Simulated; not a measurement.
Runs of the program on TaRu. Symmetry: Pm-3m, No. 221, cubic system. The conventional cell has a = 3.187 Å, b = 3.187 Å, c = 3.187 Å, α = 90.00°, β = 90.00°, γ = 90.00°. Ta (site symmetry m-3m) is surrounded by 8 Ru at 2.76 Å. Around Ru (site symmetry m-3m) lie 8 Ta at 2.76 Å.

| task | level | spin | cell | k mesh | points for each segment of the path | gap on the mesh (eV) | pressure (GPa) | relaxed volume (Å³/atom) |
| --- | --- | --- | --- | --- | --- | --- | --- | --- |
| band structure | PBEsol | SOC, no magnetisation | as given | 6 × 6 × 6 | 14 | none | (b) | - |
| relaxation of cell and atoms | revPBE+D3(BJ) | off | relaxed | 8 × 8 × 8 | - | none | 0.0 | 15.41 |
| relaxation of cell and atoms | BLYP+D3(BJ) | off | relaxed | 8 × 8 × 8 | - | none | 0.0 | 15.57 |
| band structure | revPBE | off | as given | 8 × 8 × 8 | 14 | none | (a) | - |
| relaxation of cell and atoms | RPBE | off | relaxed | 8 × 8 × 8 | - | none | 0.0 | 16.25 |

Alike in all rows: potentials or basis built-in PAW; cutoff (eV) 420; smearing fermi-dirac 0.05 eV.

**Question.** Estimate the missing entries.

**Answer.** (a) -0.1; (b) -11.1.

Caveats: the PAW data sets come from PBE, with cores solved anew for the run's functional, which leaves a small shift of forces and pressure; the plane-wave basis is chosen anew once the cell has moved, so the energies of steps on either side of that aren't comparable (some runs); pairwise dispersion overbinds metals, which lowers pressure and volume (some runs); spin-orbit coupling is left out, which moves the levels of the heavy elements (some runs).

A k mesh can miss the band edges, and rows without SOC leave out spin-orbit coupling on Ru, Ta.

A gap of «none» marks a metal or a gap under the smearing width.

Wall-clock times with 2 atoms in the input: revPBE band structure, 1.6 s; RPBE cell relaxation, 3.7 s; BLYP+D3(BJ) cell relaxation, 4.5 s; revPBE+D3(BJ) cell relaxation, 5.1 s; PBEsol band structure with spin-orbit coupling, 13 s. They ran on 2 threads of Arm Neoverse V1. Launch command: `dft run input.yaml --threads 2 --pin off --max-ram 5632MiB --backend cpu --events-out ev --progress --plain --runs-dir out`. This isn't a like-for-like benchmark. The hosts were shared with other jobs. The program was a development build.
